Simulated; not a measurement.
**ScIr2: further runs on the relaxed cell**

One table from this session's results is given with a row withheld; the runs are named, their logs left out.

Program: an electronic-structure code. Level of theory: DFT PBEsol, scalar-relativistic, plane waves, PAW. These are calculated values, not measurements.

## The system as given

It takes space group Fd-3m (No. 227, cubic). Conventional cell: a = 7.324 Å, b = 7.324 Å, c = 7.324 Å, α = 90.00°, β = 90.00°, γ = 90.00°. Around Sc (site symmetry -43m) lie 12 Ir at 3.04 Å and 4 Sc at 3.17 Å. Ir (site symmetry -3m) is surrounded by 6 Ir at 2.59 Å.

Coordinates:

```
Sc Ir
1.0
     0.00000    3.66197    3.66197
     3.66197    0.00000    3.66197
     3.66197    3.66197    0.00000
Sc Ir
2 4
Cartesian
  3.6620 3.6620 3.6620
  5.4930 5.4930 5.4930
  0.9155 0.9155 0.9155
  0.9155 2.7465 2.7465
  2.7465 2.7465 0.9155
  2.7465 0.9155 2.7465
```

This cell was relaxed beforehand with the same method: volume 16.37 Å³/atom, gap on the mesh none (metal).

The first run:

The input, input.yaml:

```yaml
crystal:
  lattice:
    - [0.0, 3.6249773826, 3.6249773826]
    - [3.6249773826, 0.0, 3.6249773826]
    - [3.6249773826, 3.6249773826, 0.0]
  atoms:
    - { symbol: Sc, position: [0.5, 0.5, 0.5] }
    - { symbol: Sc, position: [0.75, 0.75, 0.75] }
    - { symbol: Ir, position: [0.125, 0.125, 0.125] }
    - { symbol: Ir, position: [0.625, 0.125, 0.125] }
    - { symbol: Ir, position: [0.125, 0.125, 0.625] }
    - { symbol: Ir, position: [0.125, 0.625, 0.125] }
basis:
  ecutwfc: 420
kpoints:
  mp_grid: { grid: [8, 8, 8] }
hamiltonian:
  xc: pbesol
scf:
  occupations: { method: gaussian, width: 0.1 }
output:
  forces: true
  stress: true
  eigenvalues: true
```

Started as:

```bash
dft run input.yaml --threads 1 --pin off --max-ram 2560MiB --backend cpu --events-out ev --progress --plain --runs-dir out
```

Steps of the session up to this table: Point at V/V0 = 0.97; Volume × 1.03; The cell scaled to 0.94 of its volume; The cell scaled to 1.06 of its volume; Point at V/V0 = 0.91; Volume × 1.10; Volume × 0.88.

One table of the session follows, with a row left open; its other results are not shown here.

It belongs to the step «Fit of the equation of state». 

```
volume (Å³/atom)  energy above the lowest point (meV/atom)  pressure (GPa)
          14.405                                     222.3           40.82
          14.896                                     117.5           27.91
          15.387                                         ?               ?
          15.878                                      11.6            7.79
          16.369                                       0.0            0.01
          16.860                                      10.4           -6.57
          17.351                                      39.2          -12.12
          18.006                                     101.6          -18.17
```

Estimate the missing values for volume (Å³/atom) = 15.387.

Worked estimate for «energy above the lowest point (meV/atom)». A straight line through the neighbours (14.896, 117.5) and (15.878, 11.6) gives 117.5 + (11.6 − 117.5) × (15.387 − 14.896) / (15.878 − 14.896) = 64.5; a parabola fitted to 4 rows on both sides gives 49.0.

**Answer.** energy above the lowest point (meV/atom): 49.2; pressure (GPa): 17.01. In «energy above the lowest point (meV/atom)» the line misses by +15.3 and the parabola by -0.2.

Wall times with 6 atoms in the input, where recorded: PBEsol single point (7 runs), 5.7 to 9.3 s each; PBEsol cell relaxation, 42 s. They ran on one thread of Arm Neoverse V2. Each time covers all that its run computed. The hosts were shared, and the program was a development build.
